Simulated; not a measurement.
# 128-atom supercell of zincblende BAs

Aim: the perfect cell at several levels of theory (PBEsol, HSE06 and r²SCAN), as the reference that defects and stacks are counted from.

All numbers are computed with an electronic-structure code (PAW, plane waves).

## (1) Starting point

128 atoms (64 B, 64 As); a = 13.486 Å, b = 13.486 Å, c = 13.486 Å, α = 60.00°, β = 60.00°, γ = 60.00°.

The runs, in order: (2) PBEsol single point at the Γ point alone, on 1 × NVIDIA GB300 with 8 threads of Arm Neoverse-V2; (3) HSE06 single point at the Γ point alone, on 1 × NVIDIA GB300 with 8 threads of Arm Neoverse-V2; (4) r²SCAN single point at the Γ point alone, on 1 × NVIDIA GB300 with 8 threads of Arm Neoverse-V2.

## (2) PBEsol on the given atoms

in.yaml reads:

```yaml
crystal:
  lattice:
    - [0.000000, 9.535764, 9.535764]
    - [9.535764, 0.000000, 9.535764]
    - [9.535764, 9.535764, 0.000000]
  atoms:
    - { symbol: B, position: [0.000000, 0.000000, 0.000000] }
    - { symbol: B, position: [0.500000, 0.000000, 0.000000] }
    - { symbol: B, position: [0.000000, 0.500000, 0.000000] }
    - { symbol: B, position: [0.000000, 0.000000, 0.500000] }
    - { symbol: B, position: [0.250000, 0.250000, 0.250000] }
    - { symbol: B, position: [0.500000, 0.500000, 0.000000] }
    - { symbol: B, position: [0.500000, 0.000000, 0.500000] }
    - { symbol: B, position: [0.750000, 0.250000, 0.250000] }
    - { symbol: B, position: [0.000000, 0.500000, 0.500000] }
    - { symbol: B, position: [0.250000, 0.750000, 0.250000] }
    - { symbol: B, position: [0.250000, 0.250000, 0.750000] }
    - { symbol: B, position: [0.500000, 0.500000, 0.500000] }
    - { symbol: B, position: [0.750000, 0.750000, 0.250000] }
    - { symbol: B, position: [0.750000, 0.250000, 0.750000] }
    - { symbol: B, position: [0.250000, 0.750000, 0.750000] }
    - { symbol: B, position: [0.750000, 0.750000, 0.750000] }
    - { symbol: B, position: [0.000000, 0.000000, 0.250000] }
    - { symbol: B, position: [0.250000, 0.250000, 0.000000] }
    - { symbol: B, position: [0.500000, 0.000000, 0.250000] }
    - { symbol: B, position: [0.750000, 0.250000, 0.000000] }
    - { symbol: B, position: [0.000000, 0.500000, 0.250000] }
    - { symbol: B, position: [0.250000, 0.750000, 0.000000] }
    - { symbol: B, position: [0.000000, 0.000000, 0.750000] }
    - { symbol: B, position: [0.250000, 0.250000, 0.500000] }
    - { symbol: B, position: [0.500000, 0.500000, 0.250000] }
    - { symbol: B, position: [0.750000, 0.750000, 0.000000] }
    - { symbol: B, position: [0.500000, 0.000000, 0.750000] }
    - { symbol: B, position: [0.750000, 0.250000, 0.500000] }
    - { symbol: B, position: [0.000000, 0.500000, 0.750000] }
    - { symbol: B, position: [0.250000, 0.750000, 0.500000] }
    - { symbol: B, position: [0.500000, 0.500000, 0.750000] }
    - { symbol: B, position: [0.750000, 0.750000, 0.500000] }
    - { symbol: B, position: [0.000000, 0.250000, 0.000000] }
    - { symbol: B, position: [0.250000, 0.000000, 0.250000] }
    - { symbol: B, position: [0.500000, 0.250000, 0.000000] }
    - { symbol: B, position: [0.750000, 0.000000, 0.250000] }
    - { symbol: B, position: [0.000000, 0.750000, 0.000000] }
    - { symbol: B, position: [0.000000, 0.250000, 0.500000] }
    - { symbol: B, position: [0.250000, 0.500000, 0.250000] }
    - { symbol: B, position: [0.500000, 0.750000, 0.000000] }
    - { symbol: B, position: [0.250000, 0.000000, 0.750000] }
    - { symbol: B, position: [0.500000, 0.250000, 0.500000] }
    - { symbol: B, position: [0.750000, 0.500000, 0.250000] }
    - { symbol: B, position: [0.750000, 0.000000, 0.750000] }
    - { symbol: B, position: [0.000000, 0.750000, 0.500000] }
    - { symbol: B, position: [0.250000, 0.500000, 0.750000] }
    - { symbol: B, position: [0.500000, 0.750000, 0.500000] }
    - { symbol: B, position: [0.750000, 0.500000, 0.750000] }
    - { symbol: B, position: [0.250000, 0.000000, 0.000000] }
    - { symbol: B, position: [0.750000, 0.000000, 0.000000] }
    - { symbol: B, position: [0.000000, 0.250000, 0.250000] }
    - { symbol: B, position: [0.250000, 0.500000, 0.000000] }
    - { symbol: B, position: [0.250000, 0.000000, 0.500000] }
    - { symbol: B, position: [0.500000, 0.250000, 0.250000] }
    - { symbol: B, position: [0.750000, 0.500000, 0.000000] }
    - { symbol: B, position: [0.750000, 0.000000, 0.500000] }
    - { symbol: B, position: [0.000000, 0.750000, 0.250000] }
    - { symbol: B, position: [0.000000, 0.250000, 0.750000] }
    - { symbol: B, position: [0.250000, 0.500000, 0.500000] }
    - { symbol: B, position: [0.500000, 0.750000, 0.250000] }
    - { symbol: B, position: [0.500000, 0.250000, 0.750000] }
    - { symbol: B, position: [0.750000, 0.500000, 0.500000] }
    - { symbol: B, position: [0.000000, 0.750000, 0.750000] }
    - { symbol: B, position: [0.500000, 0.750000, 0.750000] }
    - { symbol: As, position: [0.062500, 0.062500, 0.062500] }
    - { symbol: As, position: [0.562500, 0.062500, 0.062500] }
    - { symbol: As, position: [0.062500, 0.562500, 0.062500] }
    - { symbol: As, position: [0.062500, 0.062500, 0.562500] }
    - { symbol: As, position: [0.312500, 0.312500, 0.312500] }
    - { symbol: As, position: [0.562500, 0.562500, 0.062500] }
    - { symbol: As, position: [0.562500, 0.062500, 0.562500] }
    - { symbol: As, position: [0.812500, 0.312500, 0.312500] }
    - { symbol: As, position: [0.062500, 0.562500, 0.562500] }
    - { symbol: As, position: [0.312500, 0.812500, 0.312500] }
    - { symbol: As, position: [0.312500, 0.312500, 0.812500] }
    - { symbol: As, position: [0.562500, 0.562500, 0.562500] }
    - { symbol: As, position: [0.812500, 0.812500, 0.312500] }
    - { symbol: As, position: [0.812500, 0.312500, 0.812500] }
    - { symbol: As, position: [0.312500, 0.812500, 0.812500] }
    - { symbol: As, position: [0.812500, 0.812500, 0.812500] }
    - { symbol: As, position: [0.062500, 0.062500, 0.312500] }
    - { symbol: As, position: [0.312500, 0.312500, 0.062500] }
    - { symbol: As, position: [0.562500, 0.062500, 0.312500] }
    - { symbol: As, position: [0.812500, 0.312500, 0.062500] }
    - { symbol: As, position: [0.062500, 0.562500, 0.312500] }
    - { symbol: As, position: [0.312500, 0.812500, 0.062500] }
    - { symbol: As, position: [0.062500, 0.062500, 0.812500] }
    - { symbol: As, position: [0.312500, 0.312500, 0.562500] }
    - { symbol: As, position: [0.562500, 0.562500, 0.312500] }
    - { symbol: As, position: [0.812500, 0.812500, 0.062500] }
    - { symbol: As, position: [0.562500, 0.062500, 0.812500] }
    - { symbol: As, position: [0.812500, 0.312500, 0.562500] }
    - { symbol: As, position: [0.062500, 0.562500, 0.812500] }
    - { symbol: As, position: [0.312500, 0.812500, 0.562500] }
    - { symbol: As, position: [0.562500, 0.562500, 0.812500] }
    - { symbol: As, position: [0.812500, 0.812500, 0.562500] }
    - { symbol: As, position: [0.062500, 0.312500, 0.062500] }
    - { symbol: As, position: [0.312500, 0.062500, 0.312500] }
    - { symbol: As, position: [0.562500, 0.312500, 0.062500] }
    - { symbol: As, position: [0.812500, 0.062500, 0.312500] }
    - { symbol: As, position: [0.062500, 0.812500, 0.062500] }
    - { symbol: As, position: [0.062500, 0.312500, 0.562500] }
    - { symbol: As, position: [0.312500, 0.562500, 0.312500] }
    - { symbol: As, position: [0.562500, 0.812500, 0.062500] }
    - { symbol: As, position: [0.312500, 0.062500, 0.812500] }
    - { symbol: As, position: [0.562500, 0.312500, 0.562500] }
    - { symbol: As, position: [0.812500, 0.562500, 0.312500] }
    - { symbol: As, position: [0.812500, 0.062500, 0.812500] }
    - { symbol: As, position: [0.062500, 0.812500, 0.562500] }
    - { symbol: As, position: [0.312500, 0.562500, 0.812500] }
    - { symbol: As, position: [0.562500, 0.812500, 0.562500] }
    - { symbol: As, position: [0.812500, 0.562500, 0.812500] }
    - { symbol: As, position: [0.312500, 0.062500, 0.062500] }
    - { symbol: As, position: [0.812500, 0.062500, 0.062500] }
    - { symbol: As, position: [0.062500, 0.312500, 0.312500] }
    - { symbol: As, position: [0.312500, 0.562500, 0.062500] }
    - { symbol: As, position: [0.312500, 0.062500, 0.562500] }
    - { symbol: As, position: [0.562500, 0.312500, 0.312500] }
    - { symbol: As, position: [0.812500, 0.562500, 0.062500] }
    - { symbol: As, position: [0.812500, 0.062500, 0.562500] }
    - { symbol: As, position: [0.062500, 0.812500, 0.312500] }
    - { symbol: As, position: [0.062500, 0.312500, 0.812500] }
    - { symbol: As, position: [0.312500, 0.562500, 0.562500] }
    - { symbol: As, position: [0.562500, 0.812500, 0.312500] }
    - { symbol: As, position: [0.562500, 0.312500, 0.812500] }
    - { symbol: As, position: [0.812500, 0.562500, 0.562500] }
    - { symbol: As, position: [0.062500, 0.812500, 0.812500] }
    - { symbol: As, position: [0.562500, 0.812500, 0.812500] }
kpoints:
  mp_grid: { grid: [1, 1, 1] }
hamiltonian:
  xc: pbesol
scf:
  occupations: { method: fermi_dirac, width: 0.01 }
output:
  forces: true
  eigenvalues: true
  stress: true
  populations: true
  eigenstates: { kpoints: [[0, 0, 0]], e_range: [-6.0, 6.0], localisation: true }
```

## (3) HSE06 on the same atoms

in.yaml: that of step 2 with these lines changed.

```diff
@@ -137,3 +137,3 @@
 hamiltonian:
-  xc: pbesol
+  xc: hse06
 scf:
@@ -143,3 +143,2 @@
   eigenvalues: true
-  stress: true
   populations: true
```

## (4) Single point with r²SCAN

in.yaml: that of step 3 with these lines changed.

```diff
@@ -137,3 +137,3 @@
 hamiltonian:
-  xc: hse06
+  xc: r2scan
 scf:
```

**Question.** What will these runs give? Wanted: for each run, top filled to lowest empty; energy; pressure.

**Answer**, as computed:

| level | time | top filled to lowest empty (eV) | energy (eV/atom) | pressure (GPa) |
| --- | --- | --- | --- | --- |
| PBEsol | 6.7 s (GPU) | 1.29 | -2482.7913 | 0.61 |
| HSE06 | 2.1 min (GPU) | 2.10 | -2506.6611 | - |
| r²SCAN | 9.8 s (GPU) | 1.59 | -2510.5799 | - |

At the same k points, PBEsol gives a spacing 0.80 eV smaller and r²SCAN gives a spacing 0.51 eV smaller than the 2.10 eV of HSE06. A measured gap of B64As64 is 1.82 eV (indirect; 300 K; “Basic Physical Properties of Cubic Boron Arsenide”, 2019, arxiv:1911.11281); the PBEsol 1.29 eV misses it by -28.9 %. Other levels miss it by +15 % (HSE06), -13 % (r²SCAN). The calculated gaps hold no lattice vibrations or excitons. The HSE06 single point took about 19 times as long as the PBEsol one on the same kind of device. Spin–orbit coupling is left out, which matters for the band edges of the heavier elements here. With one k point the spacing samples only the states that fold onto it, so it can exceed the gap over the zone.

**Sources of the measured values.**

From “Basic Physical Properties of Cubic Boron Arsenide”, 2019, arxiv:1911.11281, for a bulk crystal of B64As64 at 300 K: band gap 1.82 eV (indirect).
